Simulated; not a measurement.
A calculation with the unnamed code. Plane-wave DFT: natural occupations of the f shells on orthogonalised atomic orbitals at the end of the run, rising, by spin; atoms or cell relaxed as the task says.

```
cell
1.0
    -4.2536   -4.2536   -4.2536
    -4.2536    4.2536    4.2536
     4.2536    4.2536   -4.2536
Pr Mg O
1 15 16
Direct
  0.0000 0.7500 0.2500
  0.7500 0.7500 0.5000
  0.5000 0.7500 0.7500
  0.0000 0.2500 0.7500
  0.0000 0.0000 0.0000
  0.7500 0.0000 0.2500
  0.5000 0.0000 0.5000
  0.2500 0.0000 0.7500
  0.2500 0.7500 0.0000
  0.0000 0.5000 0.5000
  0.7500 0.5000 0.7500
  0.7500 0.2500 0.0000
  0.5000 0.2500 0.2500
  0.2500 0.2500 0.5000
  0.5000 0.5000 0.0000
  0.2500 0.5000 0.2500
  0.2500 0.0000 0.2500
  0.0000 0.0000 0.5000
  0.7500 0.0000 0.7500
  0.2500 0.5000 0.7500
  0.2500 0.2500 0.0000
  0.0000 0.2500 0.2500
  0.7500 0.2500 0.5000
  0.5000 0.2500 0.7500
  0.5000 0.0000 0.0000
  0.2500 0.7500 0.5000
  0.0000 0.7500 0.7500
  0.0000 0.5000 0.0000
  0.7500 0.5000 0.2500
  0.5000 0.5000 0.5000
  0.7500 0.7500 0.0000
  0.5000 0.7500 0.2500
```

Starting moments (μB): Pr 2; others 0.

| quantity | value |
| --- | --- |
| cell charge | 0 e |
| spin | collinear |
| scf start | searched state |
| lower state search | off |
| functional | PBE |
| wave cutoff | 420 eV |
| k mesh | 2, 2, 2 |
| k shift | 0.5, 0.5, 0.5 mesh steps |
| gaussian smearing | 0.02 eV |
| task | relax atoms |

```csv
hubbard element,hubbard shell,hubbard u eff (eV)
Pr,f,6
```

Results:

```
shell atom  shell element  shell spin  shell occupation 1 (e)  shell occupation 2 (e)  shell occupation 3 (e)  shell occupation 4 (e)  shell occupation 5 (e)  shell occupation 6 (e)  shell occupation 7 (e)
         1             Pr          up                    0.01                    0.01                    0.03                    0.03                    0.03                       1                       1
         1             Pr        down                       0                    0.01                    0.01                    0.01                    0.03                    0.03                    0.03
```

Caveats: a carrier lies in a band of the host or at its edge, so the energy may hold band filling; bands were filled unevenly over the k points at some point of the run; open f or d shells may hold a state above the lowest; the supercell is small; a known weakness of the program can leave open 4f or 5f shells on a higher state.

Timing: 5 timed runs behind this needed 0.49 to 30 s of wall time each (median 1.4 s), on 8 threads of Arm Neoverse V2. Of these: PBE single point (32 atoms), 1 s; PBE cell relaxation (2 atoms), 1.4 s; PBE phonon run, 3.3 s; PBE+U relaxation (32 atoms), 30 s. Launch command: `dft run input.yaml --threads 8 --pin off --max-ram 14336MiB --backend cpu --events-out ev --progress --plain --runs-dir out`. Each time covers all that its run computed. The machines were shared, so the times are rough. The program was a development build.
